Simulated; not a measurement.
## Mg₃ZnO₄ (P4/mmm) by several functionals

All numbers come from an electronic-structure code. (Simulation; spin polarisation is off.)

An 8-atom cell of Mg₃ZnO₄ (P4/mmm) from a materials database, relaxed with r2SCAN. It is tetragonal, P4/mmm (No. 123); a = 2.987 Å, c = 8.439 Å in the conventional setting, 9.41 Å³ an atom. Mg has 6 O at 2.11 Å; Mg has 6 O at 2.09–2.11 Å; Zn has 6 O at 2.11–2.13 Å; O has 5 Mg at 2.09–2.11 Å and 1 Zn at 2.13 Å; O has 2 Mg at 2.11 Å and 4 Zn at 2.11 Å; O has 6 Mg at 2.11 Å.

```yaml
crystal:
  lattice:
    - [2.98653, 0.00000, 0.00000]
    - [0.00000, 2.98653, 0.00000]
    - [0.00000, 0.00000, 8.43889]
  atoms:
    - { symbol: Mg, position: [0.50000, 0.50000, 0.75051] }
    - { symbol: Mg, position: [0.00000, 0.00000, 0.50000] }
    - { symbol: Mg, position: [0.50000, 0.50000, 0.24949] }
    - { symbol: Zn, position: [0.00000, 0.00000, 0.00000] }
    - { symbol: O, position: [0.00000, 0.00000, 0.25239] }
    - { symbol: O, position: [0.50000, 0.50000, 0.00000] }
    - { symbol: O, position: [0.00000, 0.00000, 0.74761] }
    - { symbol: O, position: [0.50000, 0.50000, 0.50000] }
```

Relaxed lattice by functional, symmetry kept:
```tsv
functional	k mesh	a (Å)	c (Å)	volume (Å³/atom)
PBE	8×8×4	3.024	8.545	9.77
r2SCAN	8×8×4	2.987	8.439	9.41
PBEsol	8×8×4	2.991	8.450	9.45
```

Band edges at fixed r2SCAN geometry:

| level | k mesh | gap (eV) | kind | edges | least direct gap (eV) | rough cost |
| --- | --- | --- | --- | --- | --- | --- |
| r2SCAN | 8×8×4 | 3.37 | indirect | X → Γ | 4.40 | 40 core-seconds |
| HSE06 | 6×6×2 | 4.53 | indirect | X–R (0.89) → Γ | 5.38 | 7 core-minutes |
| PBE0 | 6×6×2 | 5.26 | indirect | R → Γ | 6.11 | 7 core-minutes |

Wave cutoffs: 420 eV, 500 eV (r2SCAN).
Points off the special ones are mesh points or PBE's searched band edges, reused at the other levels. PBE's own run along the path (2.67 eV) came before the search for the edges and missed one, so it isn't listed.
Costs come from shared machines and give only the order. The runs had 4 threads of AMD EPYC (Zen 3) (shared host).

The HSE06 gap is indirect, 4.53 eV (X–R (0.89 of the way from X) to Γ), below the direct gap of 5.38 eV at Γ. With r2SCAN, at Γ the top three valence levels group as 2+1 from the top, spread over 54 meV.

All these functionals give a gap of the same kind, indirect.

r2SCAN (ground state on 8×8×4): The electronic dielectric tensor ε∞ is 3.42 along x and y, 3.35 along z. Born charges, averaged over directions: Mg +2.00 to +2.05, Zn +2.28, O -2.19 to -2.04 e.

On the PBEsol cell (a = 2.991 Å, c = 8.450 Å), with PBEsol: All optical modes at Γ are real, from 143 to 597 cm⁻¹ without the longitudinal term; this says nothing of other wave vectors. With the long-range field the highest mode reaches 666 cm⁻¹. The program warns that the force constants, and all that is formed from them, aren't settled on this k mesh. The clamped-ion dielectric constant comes out as 3.77 along x and y, 3.68 along z. With the ions relaxed, ε⁰ is 13.4 along x and y, 12.7 along z. Born charges, averaged over directions: Mg +2.00 to +2.05, Zn +2.29, O -2.20 to -2.04 e.

The meshes of the hybrids are coarse, so their gaps aren't converged to the digits shown.

The splittings at Γ are without spin-orbit coupling, which regroups them where it is of like size.
